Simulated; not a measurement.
**CdTe**

```
Cd Te
1.0
     4.63327    0.00000    0.00000
    -2.31663    4.01253    0.00000
     0.00000    0.00000    7.60243
Cd Te
2 2
Cartesian
  0.0000 2.6750 0.0028
  2.3166 1.3375 3.8040
  0.0000 2.6750 2.8481
  2.3166 1.3375 6.6494
```

Atoms are numbered in the order listed.

The cell is the one relaxed in the Materials Project (mp-12779), not relaxed further here; entries there can be hypothetical.

No spin–orbit coupling, which matters for the heavy atoms here.

Methods: DFT, PBE, all-electron LAPW, scalar-relativistic; DFT, PBE, PAW with the program's default frozen-core files, scalar-relativistic; DFT, PBE, all-electron PAW with datasets made for the crystal, scalar-relativistic.

For LAPW: a Γ-centred 8×8×4 k mesh, Fermi–Dirac smearing of 0.01 eV, basis error target 0.5 meV/atom, no spin polarisation. PAW takes a cutoff of 420 eV at this cell. The crystal-made all-electron datasets (AE datasets) take a cutoff of 240 eV at this cell. The runs share mesh, smearing and spin set-up. Values come from LAPW unless marked.

Spin–orbit coupling is left out, which moves gradients at and beside heavy atoms by some per cent and at worst by a factor of two.

```
Bader charges (from the PAW run) : Cd1 +0.52, Te3 -0.52 e
Band gap                         : 0.69 eV, direct at Γ
Pressure at this cell            : 0.98 GPa
Volume per atom                  : 35.33 Å³
```

Task: Give the computed value. Field gradients Vzz (crystal-made datasets).

Result: Cd1 0.07 (η = 0.00), Te3 0.81 (η = 0.00) in 10²¹ V/m².

Task: Predict this quantity. Löwdin charges (with 0.41 e of the cell spilling out of the atomic basis, so their sizes and signs hang on that basis).

Result: Cd1 1.14, Te3 -0.94 e.

Cost: 3 timed runs behind this (inputs of 4 atoms) needed 47 s to 3.1 min of wall time each, on one thread of Intel Xeon Platinum 8488C (Sapphire Rapids), where recorded. Some hosts were shared, so the times are rough. The program was a development build.
